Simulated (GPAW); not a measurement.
Set up this calculation in GPAW 26.7.0, as an ASE script.

```
Task                : molecular dynamics
Functional          : AM05
Potentials or basis : PAW data sets generated in the run's folder for this functional
Cutoff              : 420 eV
Basis               : pw
k mesh              : 2 × 3 × 3
Occupations         : fermi-dirac, width 0.1 eV
Spin                : no spin polarisation
Maxiter             : 150
Supercell           : 1 × 1 × 1
Supercell k mesh    : 2 × 3 × 3
Temperature         : 300 K
Time step           : 2 fs
Md steps            : 20
Ensemble            : nve
Md seed             : 19
convergence         : density 1e-5
```

Crystal: SnS.

```xyz
8
Lattice="11.2000 0.0000 0.0000 0.0000 3.9870 0.0000 0.0000 0.0000 4.3340" Properties=species:S:1:pos:R:3 pbc="T T T"
Sn    9.8627    2.9903    3.8148
Sn    6.9373    0.9968    1.6478
Sn    1.3373    0.9968    0.5192
Sn    4.2627    2.9903    2.6862
S     1.6710    2.9903    2.2567
S     3.9290    0.9968    0.0897
S     9.5290    0.9968    2.0773
S     7.2710    2.9903    4.2443
```

One way to write it, as run:

run.py

```python
import numpy as np
import time
from ase import units
from ase.md.velocitydistribution import MaxwellBoltzmannDistribution, Stationary
from ase.md.verlet import VelocityVerlet
from ase.spacegroup import crystal
from gpaw import GPAW, PW, setup_paths

setup_paths.insert(0, '.')

# Sn 4c
# S 4c
atoms = crystal(['Sn', 'S'],
                basis=[[0.8806, 0.75, 0.8802],
                       [0.1492, 0.75, 0.5207]],
                spacegroup=62, setting=1,  # Pnma
                cellpar=[11.2, 3.987, 4.334, 90.0, 90.0, 90.0],
                primitive_cell=True)

calc = GPAW(mode=PW(420),
            xc='AM05',
            kpts={'size': (2, 3, 3), 'gamma': True},
            occupations={'name': 'fermi-dirac', 'width': 0.1},
            nbands=62,
            convergence={'density': 1e-05},
            maxiter=150,
            symmetry={'point_group': False},
            txt='gpaw.txt')
atoms.calc = calc
rng = np.random.default_rng(19)
MaxwellBoltzmannDistribution(atoms, temperature_K=300, force_temp=True, rng=rng)
Stationary(atoms)
dyn = VelocityVerlet(atoms, 2.0 * units.fs,
      trajectory='md.traj', logfile='-')
start = time.time()
for _ in dyn.irun(20):
    if time.time() - start > 1720:  # wall-time guard, s
        break
```

Potentials or basis: PAW data sets generated in the run's folder for this functional, pw.

Run with:

```console
$ gpaw-setup -f AM05 S Sn
$ OMP_NUM_THREADS=1 python run.py
```

It took 13 min on 1 thread of Arm Neoverse V1, on a shared host, peak memory 0.22 GiB.
